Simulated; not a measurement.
# Te3As2 (Kalgoorlieite) (C2/m): reference runs

How does Te3As2 (Kalgoorlieite) come out in PBEsol? The cell is run as given and disturbed.

Program: an electronic-structure code. These are calculated values, not measurements. Logs are shortened: lines on timing, memory, paths and dates and some standing lists are left out, and cuts for length are marked.

## (1) The crystal as given

It takes space group C2/m (No. 12, monoclinic). The conventional cell has a = 14.357 Å, b = 4.020 Å, c = 9.899 Å, α = 90.00°, β = 95.11°, γ = 90.00°. Te (site symmetry m) is surrounded by 3 As at 2.76 to 2.82 Å. Te (site symmetry m) has 3 As at 2.65 to 2.95 Å as nearest neighbours. Te (site symmetry m) is surrounded by 3 As at 2.74 to 2.99 Å. As (site symmetry m) is surrounded by 3 Te at 2.65 to 2.74 Å. As (site symmetry m) has 6 Te at 2.76 to 2.99 Å as nearest neighbours.

## (2) Single point, PBEsol

input.yaml reads:

```yaml
crystal:
  lattice:
    - [7.17865, -2.00995, 0.0]
    - [7.17865, 2.00995, 0.0]
    - [-0.8811692412, 0.0, 9.859702925]
  atoms:
    - { symbol: Te, position: [0.6256, 0.6256, 0.9645] }
    - { symbol: Te, position: [0.3744, 0.3744, 0.0355] }
    - { symbol: Te, position: [0.2223, 0.2223, 0.661] }
    - { symbol: Te, position: [0.7777, 0.7777, 0.339] }
    - { symbol: Te, position: [0.9711, 0.9711, 0.7132] }
    - { symbol: Te, position: [0.0289, 0.0289, 0.2868] }
    - { symbol: As, position: [0.3867, 0.3867, 0.5594] }
    - { symbol: As, position: [0.6133, 0.6133, 0.4406] }
    - { symbol: As, position: [0.7974, 0.7974, 0.8592] }
    - { symbol: As, position: [0.2026, 0.2026, 0.1408] }
hamiltonian:
  xc: pbesol
  pseudopotentials: { kind: paw }
kpoints:
  mp_grid: { grid: [7, 7, 3] }
scf:
  occupations: { method: fermi_dirac, width: 0.05 }
output:
  forces: true
  stress: true
  eigenvalues: true
  write_density: true
  write_potential: true
  elf: true
  volumetric_format: npy
```

Potentials or basis: built-in PAW.

Launch:

```
$ dft run input.yaml --threads 4 --pin off --max-ram 11264MiB --backend cpu --events-out ev --progress --plain --runs-dir out
```

Log:

```text
Warning: RAYON_NUM_THREADS=4 ignored (pool sized by the plan → 4); use --threads N
Engine: dft, aarch64-unknown-linux-gnu
Pseudopotentials: kind: paw
Pseudopotential: Te, paw, valence charge 16, recommended cutoff 420 eV (normal), Te.paw
Pseudopotential: As, paw, valence charge 15, recommended cutoff 420 eV (normal), As.paw
Functional definition: PBEsol
  exchange = pbesol_x
  correlation = pbesol_c
Crystal: 10 atoms, lattice volume = 284.526 Å³
Basis set: ecut = 420 eV, 5571 PW (Γ), exchange–correlation on 100×100×144 points (8 copies of the dense FFT grid, shifted against one another)
Bands: 94, of which v1, the nominal top of the filled ones, is band 78 counted from 1 (77 counted from 0)
Symmetry: 4 space group operations
Space group: C2/m (ITA 12), of the structure as read, at distance tolerance 6.6e-5 Å
k-points: 44 of 147
Non-local potential: Te, projectors of the file, l = 0: 2, l = 1: 2, l = 2: 2, l = 3: 2
Non-local potential: As, projectors of the file, l = 0: 2, l = 1: 2, l = 2: 3, l = 3: 1
PAW form: soft (Blöchl's): semilocal exchange-correlation on the pseudo side does not see the compensation charge
PAW frozen core: Te, regenerated for the run's functional, and the local potential with it (the file was generated under x = pbe(κ = 0.804, μ = 0.2195149727645171), c = pbe(β = 0.06672455060314922))
PAW frozen core: As, regenerated for the run's functional, and the local potential with it (the file was generated under x = pbe(κ = 0.804, μ = 0.2195149727645171), c = pbe(β = 0.06672455060314922))
PAW one-centre angular grid: Te, 590 points (default); XC on 64 Gauss nodes
PAW one-centre angular grid: As, 590 points (default); XC on 64 Gauss nodes
Initial density: superposition of atomic densities (neutral atoms: chi_scale 0, normalization atom), corrected by the library's trained network
Initial wavefunctions: pseudopotential atomic-orbital guess
Functional: x = pbesol(κ = 0.804, μ = 0.12345679012345678), c = pbesol(β = 0.046)
SCF iter   1: F=—  HF=-60661.279923 eV  |F-HF|=—  |Δ(HF+E_count)|=         —  Δρ=2.21e-3  dr2=2.53e-2  ethr=1.77e-3  ⟨swp⟩=6.5  Hψ=15849  notcnv=0  defer=63
preconditioner: auto → Resta (q_TF=auto, 2.468 Å⁻¹)  ε∞=4.5  [insulator: Δε(μ)=0.447 eV  Ē_g=8.748 eV  σ=0.050 eV  W_gap=0.98  n_scr=66 (ndim 8)  ℏωp=16.5 eV  f_vac=0.017  D(μ)=0.04/eV (n_scr^D=0)  ε∞_Penn≈4.5]
SCF iter   2: F=—  HF=-60661.270809 eV  |F-HF|=—  |Δ(HF+E_count)|=   9.11e-3  Δρ=1.19e-3  dr2=4.27e-3  ethr=1.62e-5  ⟨swp⟩=2.0  Hψ=6182  notcnv=0  defer=126
SCF iter   3: F=—  HF=-60661.270769 eV  |F-HF|=—  |Δ(HF+E_count)|=   4.00e-5  Δρ=5.05e-4  dr2=1.19e-3  ethr=2.74e-6  ⟨swp⟩=3.0  Hψ=7345  notcnv=0  defer=126
SCF iter   4: F=—  HF=-60661.270872 eV  |F-HF|=—  |Δ(HF+E_count)|=   1.03e-4  Δρ=1.86e-4  dr2=1.49e-4  ethr=7.65e-7  ⟨swp⟩=2.0  Hψ=4398  notcnv=0  defer=126
SCF iter   5: F=—  HF=-60661.270919 eV  |F-HF|=—  |Δ(HF+E_count)|=   4.67e-5  Δρ=5.46e-5  dr2=2.16e-5  ethr=9.54e-8  ⟨swp⟩=2.0  Hψ=4990  notcnv=0  defer=126
SCF iter   6: F=—  HF=-60661.270989 eV  |F-HF|=—  |Δ(HF+E_count)|=   7.00e-5  Δρ=2.20e-5  dr2=2.01e-6  ethr=1.39e-8  ⟨swp⟩=2.0  Hψ=7074  notcnv=0  defer=126
SCF iter   7: F=—  HF=-60661.270990 eV  |F-HF|=—  |Δ(HF+E_count)|=   1.24e-6  Δρ=8.41e-6  dr2=3.63e-7  ethr=1.29e-9  ⟨swp⟩=2.0  Hψ=6024  notcnv=0  defer=126
SCF iter   8: F=-60661.270990 eV  HF=-60661.270990 eV  |F-HF|=8.57e-9  |Δ(HF+E_count)|=   9.86e-9  Δρ=3.15e-6  dr2=5.82e-8  ethr=6.41e-11  ⟨swp⟩=15.8  Hψ=31539  notcnv=0
SCF 1 converged in 8 iterations: F = -60661.270990 eV  dr2 = 5.82e-8
SCF converged after 8 iterations
Free energy (F): -60661.270990 eV
Harris-Foulkes:  -60661.270990 eV  (|F-HF|=8.57e-9)
Internal energy: -60661.270284 eV  (E = F + TS)
E sigma→0 (E₀):  -60661.270637 eV
Entropy (-TS):   -0.000706 eV (-0.071 meV/atom)
Fermi energy:    9.368184 eV
--- Per-component energies (eV) ---
  E_band       = -2534.389906
  E_kinetic    = 1491.425391
  E_local      = -14983.548648  (includes V_loc(G=0)·N_el)
  E_nonlocal   = -4521.865107
  E_hartree    = 8884.744459
  E_xc         = -1054.413642
  E_vxc        = -940.707630  (∫ρ·V_xc dr)
  E_paw        = -34675.152198  (= ΣΔE_a)
  E_vpaw       = -1349.184709  (= ΣTr[D̂ρ^β])
  E_aug_tail   = -0.001107  (compensation charges beyond the density's cutoff)
  E_ewald      = -15808.574038
  E_core_change = 6.114606  (= ΣΔE_core)
  E_smearing   = -0.000706  (= −TS)
  E_closure    = -0.000000  (closes the sum)
  Σ components = -60661.270990   (vs F -60661.270990, Δ=0.00e0)
--- Forces (eV/Å), atoms counted from 1 ---
  atom   1  Te     0.03749781     0.00000000     0.00060315
  atom   2  Te    -0.03749781     0.00000000    -0.00060315
  atom   3  Te    -0.10341257     0.00000000     0.03697912
  atom   4  Te     0.10341257     0.00000000    -0.03697912
  atom   5  Te    -0.07517810     0.00000000     0.10300452
  atom   6  Te     0.07517810     0.00000000    -0.10300452
  atom   7  As    -0.00707834     0.00000000    -0.15739734
  atom   8  As     0.00707834     0.00000000     0.15739734
  atom   9  As     0.02972159     0.00000000    -0.09602483
  atom  10  As    -0.02972159     0.00000000     0.09602483
  max |Σ_I F_I| component: 6.94e-17 eV/Å
--- Stress (GPa, compression-positive) ---
       -0.763689       0.000000      -0.228549
        0.000000      -0.651989       0.000000
       -0.228548       0.000000      -0.855182
  P = ⅓ Tr σ = -0.7570 GPa (-7.570 kbar)
--- Band table (eV; the first three rows and the last of 44) ---
  k-point 0: bands = ["-27.7165", "-27.7165", "-27.7112", "-27.7112", "-27.6206", "-27.6205", "-27.6074", "-27.6073", "-27.5997", "-27.5995", "-27.5813", "-27.5813", "-27.5755", "-27.5734", "-27.5516", "-27.5506", "-27.5367", "-27.5298", "-27.5257", "-27.5247", "-27.5190", "-27.5186", "-27.5158", "-27.5152", "-27.5111", "-27.5107", "-27.4755", "-27.4738", "-27.4724", "-27.4717", "-26.9930", "-26.9928", "-26.9906", "-26.9905", "-26.9577", "-26.9576", "-26.9525", "-26.9521", "-26.9510", "-26.9507", "-26.9486", "-26.9466", "-26.9432", "-26.9427", "-26.9381", "-26.9372", "-26.9365", "-26.9364", "-26.9321", "-26.9316", "-4.8069", "-3.8340", "-3.7247", "-2.4953", "-2.1153", "-1.9579", "-0.6054", "0.0747", "0.1815", "0.8708", "3.4182", "5.3920", "5.4002", "5.5143", "5.7776", "6.2284", "6.2546", "6.7030", "6.8028", "7.1178", "7.2710", "7.9534", "8.3580", "8.4163", "8.4818", "8.5367", "8.7021", "8.7085", "10.2218", "10.4761", "10.7506", "10.9500", "10.9573", "11.0189", "11.1054", "11.2492", "11.3837", "11.6675", "12.0021", "12.7031", "12.7108", "14.6135", "14.9277", "15.0043"]
  k-point 1: bands = ["-27.7165", "-27.7165", "-27.7112", "-27.7112", "-27.6206", "-27.6205", "-27.6074", "-27.6073", "-27.5997", "-27.5995", "-27.5813", "-27.5813", "-27.5755", "-27.5734", "-27.5516", "-27.5506", "-27.5367", "-27.5298", "-27.5257", "-27.5247", "-27.5190", "-27.5186", "-27.5158", "-27.5152", "-27.5111", "-27.5107", "-27.4756", "-27.4737", "-27.4724", "-27.4717", "-26.9930", "-26.9928", "-26.9906", "-26.9905", "-26.9577", "-26.9576", "-26.9525", "-26.9521", "-26.9514", "-26.9501", "-26.9489", "-26.9465", "-26.9432", "-26.9427", "-26.9381", "-26.9372", "-26.9365", "-26.9364", "-26.9321", "-26.9316", "-4.6803", "-4.3109", "-3.3279", "-2.4612", "-2.0694", "-1.8550", "-1.0397", "-0.2215", "0.5951", "1.0406", "3.6568", "4.3695", "5.3435", "5.8857", "5.9865", "6.1626", "6.5128", "6.6326", "6.7145", "7.3842", "7.5626", "7.9246", "8.0551", "8.1405", "8.4705", "8.8733", "8.8783", "9.1389", "9.5834", "10.3175", "10.3583", "10.6066", "10.7504", "11.0869", "11.4157", "11.4644", "11.7147", "11.7628", "11.9754", "12.4104", "13.1430", "13.9581", "14.8737", "15.1787"]
  k-point 2: bands = ["-27.7161", "-27.7161", "-27.7105", "-27.7104", "-27.6207", "-27.6206", "-27.6072", "-27.6072", "-27.5998", "-27.5995", "-27.5814", "-27.5813", "-27.5754", "-27.5735", "-27.5517", "-27.5508", "-27.5363", "-27.5298", "-27.5258", "-27.5248", "-27.5190", "-27.5185", "-27.5155", "-27.5150", "-27.5106", "-27.5103", "-27.4755", "-27.4739", "-27.4718", "-27.4711", "-26.9931", "-26.9928", "-26.9912", "-26.9911", "-26.9577", "-26.9575", "-26.9532", "-26.9528", "-26.9508", "-26.9503", "-26.9484", "-26.9467", "-26.9433", "-26.9428", "-26.9382", "-26.9371", "-26.9369", "-26.9362", "-26.9319", "-26.9314", "-4.6389", "-3.6956", "-3.5800", "-2.3486", "-2.0686", "-1.8259", "-0.7951", "-0.0465", "0.0884", "0.8017", "3.6024", "4.8910", "5.0183", "5.2982", "5.5232", "5.6001", "5.8618", "6.1273", "6.4532", "7.2899", "7.5504", "7.8085", "7.9577", "8.1604", "8.4320", "8.6226", "8.8001", "9.0703", "10.2791", "10.4649", "10.5580", "10.8701", "11.0405", "11.1432", "11.4319", "11.5362", "11.9081", "12.1240", "12.3359", "12.4163", "13.4699", "14.4607", "14.8515", "14.9872"]
  k-point 43: bands = ["-27.7161", "-27.7161", "-27.7104", "-27.7104", "-27.6207", "-27.6207", "-27.6068", "-27.6065", "-27.6001", "-27.5998", "-27.5815", "-27.5815", "-27.5755", "-27.5737", "-27.5517", "-27.5508", "-27.5338", "-27.5323", "-27.5266", "-27.5239", "-27.5198", "-27.5178", "-27.5155", "-27.5151", "-27.5106", "-27.5103", "-27.4755", "-27.4739", "-27.4718", "-27.4711", "-26.9929", "-26.9929", "-26.9913", "-26.9910", "-26.9577", "-26.9575", "-26.9532", "-26.9529", "-26.9514", "-26.9501", "-26.9481", "-26.9466", "-26.9431", "-26.9430", "-26.9382", "-26.9371", "-26.9369", "-26.9362", "-26.9318", "-26.9314", "-4.3403", "-4.0287", "-3.5142", "-2.4642", "-2.2866", "-1.8292", "-1.0374", "-0.2829", "0.8001", "1.3412", "4.3996", "4.5802", "4.8301", "5.3115", "5.4999", "5.7444", "6.1005", "6.2345", "6.6220", "6.8163", "6.9465", "7.1985", "7.3813", "7.6641", "8.1793", "8.3056", "8.5737", "8.6373", "10.3979", "10.4190", "10.6558", "10.8481", "11.1737", "11.4902", "11.6254", "11.8103", "11.9689", "12.4462", "13.1989", "13.6248", "13.7706", "14.1929", "14.2797", "14.4647"]
```

Wall time 20 s (4 threads of Arm Neoverse V2, shared host); peak memory 1.4 GiB.

Results:

* Free energy: -60661.2710 eV
* Pressure: -0.8 GPa
* Largest force: 0.158 eV/Å
* Band gap on the k mesh: 0.43 eV, indirect (least direct gap 0.44 eV)

Forces on the atoms (eV/Å):
```
Te   0.037  0.000  0.001
Te  -0.037  0.000 -0.001
Te  -0.103  0.000  0.037
Te   0.103  0.000 -0.037
Te  -0.075  0.000  0.103
Te   0.075  0.000 -0.103
As  -0.007  0.000 -0.157
As   0.007  0.000  0.157
As   0.030  0.000 -0.096
As  -0.030  0.000  0.096
```

Caveat: odd divisions of the mesh miss points on the zone boundary, where band edges often lie, so the gap on the mesh can be too wide; spin-orbit coupling is left out, which moves the levels of the heavy elements; the PAW data sets come from PBE, with cores solved anew for the run's functional, which leaves a small shift of forces and pressure. A k mesh can miss the band edges.

(Part 1 of 2 ends here.)
